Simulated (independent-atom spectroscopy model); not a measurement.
Simulated for a thin foil from relativistic binary-encounter-Bethe cross sections with tabulated yields, Coster-Kronig feeding and branching; no absorption or detector response. Only a fixed set of main lines is modelled (Kα, Kβ; from Sc Lℓ, Lη, Lα, Lβ1-4,6,15, Lγ1-3; from Gd Mα and Mβ, which are rough), and Siegbahn partners within 80 eV are merged at their weighted mean. Lines under 0.5 % are left out. Conditions: 100 keV beam, spectrum up to 20 keV.

Q: Which composition gives this spectrum?

| energy (keV) | relative intensity |
| --- | --- |
| 0.615 | 5.9 |
| 0.628 | 1.6 |
| 0.704 | 55.6 |
| 0.718 | 15.9 |
| 0.792 | 3.2 |
| 2.307 | 100.0 |
| 2.464 | 6.2 |
| 3.795 | 1.2 |
| 4.285 | 31.4 |
| 4.620 | 14.0 |
| 4.690 | 5.5 |
| 4.935 | 4.8 |
| 5.281 | 2.2 |
| 5.549 | 1.2 |
| 6.400 | 67.2 |
| 7.058 | 9.0 |

In this model the signal per atom, relative to the largest, is 1.00 for the peak at 6.400, 0.993 for the peak at 2.307, 0.936 for the peak at 4.285.

A. Cs₃FeS₃
B. Cs₂Fe₂S₃
C. CsFe₂S₃
D. CsFeS₂

A: C. Assignments: 0.615 Fe Lℓ, 0.628 Fe Lη, 0.704 Fe Lα1,2, 0.718 Fe Lβ1, 0.792 Fe Lβ3,4, 2.307 S Kα1,2, 2.464 S Kβ1,3, 3.795 Cs Lℓ, 4.285 Cs Lα1,2, 4.620 Cs Lβ1, 4.690 Cs Lβ3,4, 4.935 Cs Lβ2,15, 5.281 Cs Lγ1, 5.549 Cs Lγ2,3, 6.400 Fe Kα1,2, 7.058 Fe Kβ1,3. Intensity over signal per atom gives Fe 67.2/1.00 ≈ 67, S 100.0/0.993 ≈ 100, Cs 31.4/0.936 ≈ 34, in the ratio 2 : 3 : 1.
